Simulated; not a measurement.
The system is AlCr2.

```
Cr Al
1.0
    -1.46539    1.46539    4.31284
     1.46539   -1.46539    4.31284
     1.46539    1.46539   -4.31284
Cr Al
2 1
Cartesian
  0.0000 0.0000 5.9043
  0.0000 0.0000 2.7213
  0.0000 0.0000 0.0000
```

The cell is a database's computed one.

Below is the output of the program for this cell. Logs are shortened: lines on timing, memory, paths and dates and some standing lists are left out, and cuts for length are marked.

```text
Warning: RAYON_NUM_THREADS=2 ignored (pool sized by the plan → 2); use --threads N
Engine: dft, x86_64-unknown-linux-gnu
Pseudopotentials: kind: paw
Pseudopotential: Cr, paw, valence charge 14, recommended cutoff 420 eV (normal), Cr.paw
Pseudopotential: Al, paw, valence charge 3, recommended cutoff 420 eV (normal), Al.paw
Functional definition: PBE
  parameter kappa = 0.804
  parameter beta = 0.06672455060314922
  exchange = pbe_x(kappa = kappa, mu = beta*pi^2/3)
  correlation = pbe_c(beta = beta)
Crystal: 3 atoms, lattice volume = 37.045 Å³
Basis set: ecut = 420 eV, 699 PW (Γ), exchange–correlation on 64×64×64 points (8 copies of the dense FFT grid, shifted against one another)
Bands: 23, of which v1, the nominal top of the filled ones, is band 16 counted from 1 (15 counted from 0)
Symmetry: 16 space group operations
Space group: I4/mmm (ITA 139), of the structure as read, at distance tolerance 3.3e-5 Å
Magnetic group: BNS 139.531 (UNI 1191), of the structure as read, at distance tolerance 3.3e-5 Å
k-points: 196 of 2197
Non-local potential: Cr, projectors of the file, l = 0: 3, l = 1: 2, l = 2: 3, l = 3: 1
Non-local potential: Al, projectors of the file, l = 0: 2, l = 1: 2, l = 2: 1
PAW form: soft (Blöchl's): semilocal exchange-correlation on the pseudo side does not see the compensation charge
PAW one-centre angular grid: Cr, 590 points (default); XC on 64 Gauss nodes
PAW one-centre angular grid: Al, 110 points (default); XC on 64 Gauss nodes
[... 24 lines left out ...]
SCF converged after 14 iterations
Magnetization: 0.0000 μB (15.5000 up, 15.5000 down)
Absolute magnetization: 0.0000 μB (∫|ρ↑−ρ↓|, with the PAW one-centre terms)
Spin contamination: 0.0000 ħ² per cell (⟨S²⟩ above its minimum at these occupations)
Per-site moments (μB) at R_I (Å): [(1.0370854737044965e-6, 0.9736459807331715), (1.0370854736728647e-6, 0.9736459807331715), (-4.5148369264946834e-8, 1.0778500120156493)]
Free energy (F): -7293.338717 eV
Harris-Foulkes:  -7293.338717 eV  (|F-HF|=1.55e-11)
Internal energy: -7293.337810 eV  (E = F + TS)
E sigma→0 (E₀):  -7293.338263 eV
Entropy (-TS):   -0.000907 eV (-0.302 meV/atom)
Fermi energy:    15.422983 eV
--- Per-component energies (eV) ---
  E_band       = -358.728280
  E_kinetic    = 715.053647
  E_local      = -3421.228171  (includes V_loc(G=0)·N_el)
  E_nonlocal   = 169.790578
  E_hartree    = 1526.109850
  E_xc         = -321.356643
  E_vxc        = -388.329176  (∫ρ·V_xc dr)
  E_paw        = -2859.576925  (= ΣΔE_a)
  E_vpaw       = -486.235273  (= ΣTr[D̂ρ^β])
  E_aug_tail   = 0.000716  (compensation charges beyond the density's cutoff)
  E_ewald      = -3102.130862
  E_smearing   = -0.000907  (= −TS)
  E_closure    = 0.000000  (closes the sum)
  Σ components = -7293.338717   (vs F -7293.338717, Δ=0.00e0)
--- Forces (eV/Å), atoms counted from 1 ---
  atom   1  Cr     0.00000000     0.00000000    -0.01985254
  atom   2  Cr     0.00000000     0.00000000     0.01985254
  atom   3  Al    -0.00000000     0.00000000     0.00000000
  max |Σ_I F_I| component: 3.47e-18 eV/Å
--- Stress (GPa, compression-positive) ---
        4.332856       0.000000       0.000000
        0.000000       4.332856       0.000000
        0.000000       0.000000       3.024304
  P = ⅓ Tr σ = 3.8967 GPa (38.967 kbar)
--- Band table (eV; the first three rows and the last of 392) ---
  k-point 0 ↑: bands = ["-56.0128", "-55.7242", "-27.4722", "-27.4722", "-27.3886", "-27.1165", "-26.9069", "-26.9069", "5.8736", "11.4447", "12.1042", "13.1640", "14.7547", "15.3939", "15.3939", "15.6130", "15.6130", "15.7355", "17.7246", "17.8639", "19.0740", "23.9342", "25.0800"]
  k-point 1 ↑: bands = ["-56.0034", "-55.7311", "-27.4851", "-27.4692", "-27.4019", "-27.0928", "-26.9311", "-26.9072", "6.0907", "11.5325", "12.2129", "13.1888", "14.4545", "14.8836", "15.3445", "15.3770", "15.9461", "16.3740", "17.6860", "17.9635", "19.0234", "22.8476", "24.0754"]
  k-point 2 ↑: bands = ["-55.9772", "-55.7503", "-27.5210", "-27.4521", "-27.4416", "-27.0362", "-26.9950", "-26.9081", "6.7211", "11.8076", "12.5296", "13.1799", "14.1023", "14.1713", "15.0571", "15.3354", "16.3094", "16.8848", "17.4288", "18.5731", "18.9922", "21.7450", "22.6780"]
  k-point 195 ↓: bands = ["-56.0061", "-55.7297", "-27.4891", "-27.4655", "-27.3683", "-27.1331", "-26.9125", "-26.9086", "7.3320", "9.1378", "11.9502", "12.8689", "14.6699", "15.0417", "15.0891", "15.7320", "16.3948", "16.4194", "16.9171", "17.7015", "21.2642", "22.4755", "24.5941"]
```

Task: Write the input and the command behind it.

Result: Single point with PBE, collinear spin, ferromagnetic start. The files as run (others can give the same):

input.yaml
```yaml
crystal:
  lattice:
    - [-1.465389668, 1.465389668, 4.3128422586]
    - [1.465389668, -1.465389668, 4.3128422586]
    - [1.465389668, 1.465389668, -4.3128422586]
  atoms:
    - { symbol: Cr, position: [0.68450727, 0.68450727, 0.0], spin: 3.0 }
    - { symbol: Cr, position: [0.31549273, 0.31549273, 0.0], spin: 3.0 }
    - { symbol: Al, position: [0.0, 0.0, 0.0] }
hamiltonian:
  xc: pbe
  pseudopotentials: { kind: paw }
magnetization:
  spin_polarized: true
kpoints:
  mp_grid: { grid: [13, 13, 13] }
scf:
  occupations: { method: gaussian, width: 0.024 }
output:
  forces: true
  stress: true
  eigenvalues: true
  write_density: true
  write_potential: true
  elf: true
  volumetric_format: npy
```

Potentials or basis: built-in PAW.
Launch:
```bash
$ dft run input.yaml --threads 2 --pin off --max-ram 5632MiB --backend cpu --events-out ev --progress --plain --runs-dir out
```

Caveat: the starting moments collapsed, and a magnetic state may lie lower; the starting moments weren't kept.

The PBE single point behind this (3 atoms in its input) needed 16 s (wall time) on 2 threads of Intel Xeon Platinum 8488C (Sapphire Rapids), with a peak memory of 0.62 GiB. The host was shared, so the time is rough. The program was a development build.
